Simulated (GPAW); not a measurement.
Runs of GPAW 26.7.0 on HfS2. Symmetry: P-3m1, No. 164, trigonal system. Conventional cell: a = 3.640 Å, b = 3.640 Å, c = 6.056 Å, α = 90.00°, β = 90.00°, γ = 120.00°. Around Hf (site symmetry -3m) lie 6 S at 2.54 Å. S (site symmetry 3m) has 3 Hf at 2.54 Å as nearest neighbours. The cell is a database's computed one.

```csv
task,level,potentials or basis,spin,cell,k mesh,cutoff (eV),maxiter,optimizer,fmax,max steps,band path,gap on the mesh (eV),pressure (GPa),largest force (eV/Å)
relaxation of cell and atoms,revPBE,"the program's PAW data sets (release 1.2.1) made for this functional, pw",off,relaxed,6 × 6 × 3,600,150,LBFGS,0.02 eV/Å,60,-,1.42,0.0,0.01
band structure,BEEF-vdW,"GPAW PAW data sets (gpaw-data 1.2.1), pw","SOC, no magnetisation",as given,6 × 6 × 3,600,150,-,-,-,"GMKGALHA,LM,KH",1.31,-,(a)
single point,LDA,"the program's PAW data sets (release 1.2.1) made for this functional, pw",off,as given,7 × 7 × 4,450,80,-,-,-,-,1.08,(b),(c)
one-shot levels of the hybrid HSE06,LDA,"the program's PAW data sets (release 1.2.1) made for this functional, pw",off,as given,5 × 5 × 3,500,150,-,-,-,-,1.13,-3.8,0.22
```

Alike in all rows: smearing fermi-dirac 0.05 eV.

Problem. Fill in the values left out.

Solution. (a) 0.28; (b) -4.0; (c) 0.21.

Caveats: spin-orbit coupling is left out, which moves the levels of the heavy elements (some runs); an odd mesh through Γ misses points on the zone boundary, where band edges often lie (some runs); the cutoff is short for stress and forces, so pressures can be off by a GPa or more (some runs); the real-space grid changes only in steps as the cell moves (some runs); this functional lacks dispersion, which binds the layers, so the pressure and a relaxed spacing across them are unreliable, and here the layers came unbound (some runs); spin-orbit coupling was added after a scalar SCF, so levels and gaps hold it while energy, forces, pressure and moments don't (some runs).

A k mesh can miss the band edges, and rows without SOC leave out spin-orbit coupling on Hf.

Timing: 4 timed runs behind this (inputs of 3 atoms) took 15 s to 8.1 min of wall time each, on one thread of Arm Neoverse V1 or Arm Neoverse V2. For example: LDA single point, 15 s; BEEF-vdW band structure, 86 s; revPBE cell relaxation, 5.8 min. Each time covers all that its run computed. The hosts were shared, so the times are rough.
